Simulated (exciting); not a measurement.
# CaSi2 (R-3m) in exciting: single point with PBE

Aim: the single point of CaSi2 with PBE.

Program: exciting sodium. These are calculated values, not measurements. Logs are shortened: lines on timing, memory, paths and dates and some standing lists are left out, and cuts for length are marked.

**1. The crystal as given**

It takes space group R-3m (No. 166, trigonal). The conventional cell has a = 3.838 Å, b = 3.838 Å, c = 15.836 Å, α = 90.00°, β = 90.00°, γ = 120.00°. Around Ca (site symmetry -3m) lie 8 Si at 3.10 to 3.12 Å. Si (site symmetry 3m) is surrounded by 3 Si at 2.41 Å.

The cell is a database's computed one.

**2. Single point, PBE**

input.xml

```xml
<input>
  <title>CaSi2</title>
  <structure speciespath="./" tshift="false">
    <crystal scale="1">
      <basevect>3.626631484990 2.093836664110 9.974944463675</basevect>
      <basevect>-3.626631484990 2.093836664110 9.974944463675</basevect>
      <basevect>0.000000000000 -4.187673328219 9.974944463675</basevect>
    </crystal>
    <species speciesfile="Ca.xml" rmt="2.2">
      <atom coord="0.000000000000 0.000000000000 0.000000000000"/>
    </species>
    <species speciesfile="Si.xml" rmt="2">
      <atom coord="0.196839550000 0.196839550000 0.196839550000"/>
      <atom coord="0.803160450000 0.803160450000 0.803160450000"/>
    </species>
  </structure>
  <groundstate do="fromscratch" ngridk="8 8 8" rgkmax="7.7" gmaxvr="14" lmaxapw="10" lmaxmat="10" lmaxvr="8" xctype="GGA_PBE" stype="Gaussian" swidth="0.00040424" nempty="12" ValenceRelativity="iora*" epsengy="1e-05" epspot="1e-05" maxscl="60" tforce="true" outputlevel="high"/>
  <properties>
    <chargedensityplot>
      <plot3d>
        <box grid="29 29 29">
          <origin coord="0 0 0"/>
          <point coord="1 0 0"/>
          <point coord="0 1 0"/>
          <point coord="0 0 1"/>
        </box>
      </plot3d>
    </chargedensityplot>
    <elfplot>
      <plot3d>
        <box grid="29 29 29">
          <origin coord="0 0 0"/>
          <point coord="1 0 0"/>
          <point coord="0 1 0"/>
          <point coord="0 0 1"/>
        </box>
      </plot3d>
    </elfplot>
    <exccplot>
      <plot3d>
        <box grid="29 29 29">
          <origin coord="0 0 0"/>
          <point coord="1 0 0"/>
          <point coord="0 1 0"/>
          <point coord="0 0 1"/>
        </box>
      </plot3d>
    </exccplot>
  </properties>
</input>
```

Potentials or basis: all-electron LAPW+lo, shipped species files, valence relativity iora*.

Launch:

```bash
> OMP_NUM_THREADS=1 exciting_smp
```

INFO.OUT:

```text
================================================================================
EXCITING SODIUM started
[... 10 lines left out ...]

 Lattice vectors (cartesian) :
      3.6266314850      2.0938366641      9.9749444637
     -3.6266314850      2.0938366641      9.9749444637
      0.0000000000     -4.1876733282      9.9749444637

 Reciprocal lattice vectors (cartesian) :
      0.8662563777      0.5001333529      0.2099655903
     -0.8662563777      0.5001333529      0.2099655903
      0.0000000000     -1.0002667058      0.2099655903

 Unit cell volume                           :     454.4728718185
 Brillouin zone volume                      :       0.5457976236

 Species :    1 (Ca)
     parameters loaded from                 :    Ca.xml
     name                                   :    calcium
     nuclear charge                         :     -20.00000000
     electronic charge                      :      20.00000000
     atomic mass                            :   73057.72470000
     muffin-tin radius                      :       2.20000000
     # of radial points in muffin-tin       :     350

     atomic positions (lattice) :
       1 :   0.00000000  0.00000000  0.00000000

 Species :    2 (Si)
     parameters loaded from                 :    Si.xml
     name                                   :    silicon
     nuclear charge                         :     -14.00000000
     electronic charge                      :      14.00000000
     atomic mass                            :   51196.73454000
     muffin-tin radius                      :       2.00000000
     # of radial points in muffin-tin       :     300

     atomic positions (lattice) :
       1 :   0.19683955  0.19683955  0.19683955
       2 :   0.80316045  0.80316045  0.80316045

 Total number of atoms per unit cell        :       3

 Spin treatment                             :    spin-unpolarised

 Number of Bravais lattice symmetries       :      12
 Number of crystal symmetries               :      12

 k-point grid                               :       8    8    8
 Total number of k-points                   :      65
 k-point set is reduced with crystal symmetries

 R^MT_min * |G+k|_max (rgkmax)              :       7.70000000
 Species with R^MT_min                      :       2 (Si)
 Maximum |G+k| for APW functions            :       3.85000000
 Maximum |G| for potential and density      :      14.00000000
 Polynomial order for pseudochg. density    :       9

 G-vector grid sizes                        :      50    50    50
 Total number of G-vectors                  :   21003

 Maximum angular momentum used for
     APW functions                          :      10
     computing H and O matrix elements      :      10
     potential and density                  :       8
     inner part of muffin-tin               :       2

 Total nuclear charge                       :     -48.00000000
 Total electronic charge                    :      48.00000000
 Total core charge                          :      30.00000000
 Total valence charge                       :      18.00000000

 Effective Wigner radius, r_s               :       1.31237930

 Number of empty states                     :      12
 Total number of valence states             :      22

 Maximum Hamiltonian size                   :     472
 Maximum number of plane-waves              :     456
 Total number of local-orbitals             :      16

 Exchange-correlation type                  :      20
     Perdew-Burke-Ernzerhof, Phys. Rev. Lett. 77, 3865 (1996)
     Generalised gradient approximation (GGA)

 Smearing scheme                            :    Gaussian
 Smearing width                             :       0.00040424

 Using multisecant Broyden potential mixing
[... 6 lines left out ...]
* Groundstate module started                                                   *
********************************************************************************
 Output level for this task is set to high

++++++++++++++++++++++++++++++++++++++++++++++++++++++++++++++++++++++++++++++++
[... 5 lines left out ...]
+ SCF iteration number :    1                                                  +
++++++++++++++++++++++++++++++++++++++++++++++++++++++++++++++++++++++++++++++++
 Total energy                               :     -1262.30888702
 _______________________________________________________________
 Fermi energy                               :         0.20810266
 Kinetic energy                             :      1266.47504591
 Coulomb energy                             :     -2450.77121657
 Exchange energy                            :       -76.09393572
 Correlation energy                         :        -1.91878065
 Sum of eigenvalues                         :      -713.53467229
 Effective potential energy                 :     -1980.00971820
 Coulomb potential energy                   :     -1879.14986588
 xc potential energy                        :      -100.85985232
 Hartree energy                             :       392.53260838
 Electron-nuclear energy                    :     -2664.21508263
 Nuclear-nuclear energy                     :      -179.08874231
 Madelung energy                            :     -1511.19628363
 Core-electron kinetic energy               :         0.00000000

 DOS at Fermi energy (states/Ha/cell)       :        73.74906750

 Electron charges :
     core                                   :        30.00000000
     core leakage                           :         0.00738652
     valence                                :        18.00000000
     interstitial                           :         6.50617323
     charge in muffin-tin spheres :
                  atom     1    Ca          :        17.92005659
                  atom     2    Si          :        11.78688509
                  atom     3    Si          :        11.78688509
     total charge in muffin-tins            :        41.49382677
     total charge                           :        48.00000000
[... 411 lines left out ...]
 DOS at Fermi energy (states/Ha/cell)       :        46.42580135

 Electron charges :
     core                                   :        30.00000000
     core leakage                           :         0.00739125
     valence                                :        18.00000000
     interstitial                           :         6.59755862
     charge in muffin-tin spheres :
                  atom     1    Ca          :        17.94081465
                  atom     2    Si          :        11.73081337
                  atom     3    Si          :        11.73081337
     total charge in muffin-tins            :        41.40244138
     total charge                           :        48.00000000

 RMS change in effective potential (target) :  0.614525E-08  ( 0.100000E-04)
 Absolute change in total energy   (target) :  0.619845E-06  ( 0.100000E-04)
 Charge distance                   (target) :  0.809574E-08  ( 0.100000E-04)
 Abs. change in max-nonIBS-force   (target) :  0.230826E-06  ( 0.500000E-04)

++++++++++++++++++++++++++++++++++++++++++++++++++++++++++++++++++++++++++++++++
| Convergency criteria checked for the last 2 iterations                       +
| Convergence targets achieved. Performing final SCF iteration                 +
++++++++++++++++++++++++++++++++++++++++++++++++++++++++++++++++++++++++++++++++
 Total energy                               :     -1260.51304650
 _______________________________________________________________
 Fermi energy                               :         0.21586276
 Kinetic energy                             :      1267.34059168
 Coulomb energy                             :     -2449.90977303
 Exchange energy                            :       -76.02299705
 Correlation energy                         :        -1.92086811
 Sum of eigenvalues                         :      -712.51394845
 Effective potential energy                 :     -1979.85454013
 Coulomb potential energy                   :     -1879.08459875
 xc potential energy                        :      -100.76994138
 Hartree energy                             :       391.73643196
 Electron-nuclear energy                    :     -2662.55746268
 Nuclear-nuclear energy                     :      -179.08874231
 Madelung energy                            :     -1510.36747365
 Core-electron kinetic energy               :         0.00000000

 DOS at Fermi energy (states/Ha/cell)       :        46.42580617

 Electron charges :
     core                                   :        30.00000000
     core leakage                           :         0.00739125
     valence                                :        18.00000000
     interstitial                           :         6.59755862
     charge in muffin-tin spheres :
                  atom     1    Ca          :        17.94081465
                  atom     2    Si          :        11.73081336
                  atom     3    Si          :        11.73081336
     total charge in muffin-tins            :        41.40244138
     total charge                           :        48.00000000

++++++++++++++++++++++++++++++++++++++++++++++++++++++++++++++++++++++++++++++++
+ Self-consistent loop stopped                                                 +
++++++++++++++++++++++++++++++++++++++++++++++++++++++++++++++++++++++++++++++++
 STATE.OUT is written

--------------------------------------------------------------------------------
- Writing atomic positions and forces                                          -
--------------------------------------------------------------------------------

 Atomic positions (lattice) :
 atom     1  Ca  :     0.00000000    0.00000000    0.00000000
 atom     2  Si  :     0.19683955    0.19683955    0.19683955
 atom     3  Si  :     0.80316045    0.80316045    0.80316045

 Total atomic forces including IBS (cartesian) :
 atom     1  Ca  :     0.00000000    0.00000000    0.00000000
 atom     2  Si  :    -0.00000000    0.00000000    0.00299755
 atom     3  Si  :     0.00000000   -0.00000000   -0.00299755

 Atomic force components including IBS (cartesian) :
 atom     1  Ca  :    -0.00000000    0.00000000   -0.00000000   HF force
                 :    -0.00000000   -0.00000000    0.00000000   core correction
                 :    -0.00000000   -0.00000000   -0.00000000   IBS correction
 atom     2  Si  :    -0.00000000    0.00000000    0.22160093   HF force
                 :     0.00000000   -0.00000000   -0.21764742   core correction
                 :    -0.00000000   -0.00000000   -0.00095596   IBS correction
 atom     3  Si  :     0.00000000   -0.00000000   -0.22160093   HF force
                 :    -0.00000000    0.00000000    0.21764742   core correction
                 :     0.00000000    0.00000000    0.00095596   IBS correction

********************************************************************************
* Groundstate module stopped                                                   *
********************************************************************************

================================================================================
| EXCITING SODIUM stopped                                                      =
================================================================================
```

Run time: 6.2 min. Hardware: 1 thread of Arm Neoverse V1, shared host; peak memory 0.19 GiB.

What came out:

```
Free energy                                       : -34300.3075 eV
Largest force                                     : 0.154 eV/Å
Band gap on the k mesh                            : none (metal or under the smearing width)
All electrons inside the program's atomic spheres : Ca 17.94; Si 11.73 (radii Ca 2.2, Si 2.0 bohr)
```

Forces on the atoms (eV/Å):
```
Ca   0.000  0.000  0.000
Si   0.000  0.000  0.154
Si   0.000  0.000 -0.154
```
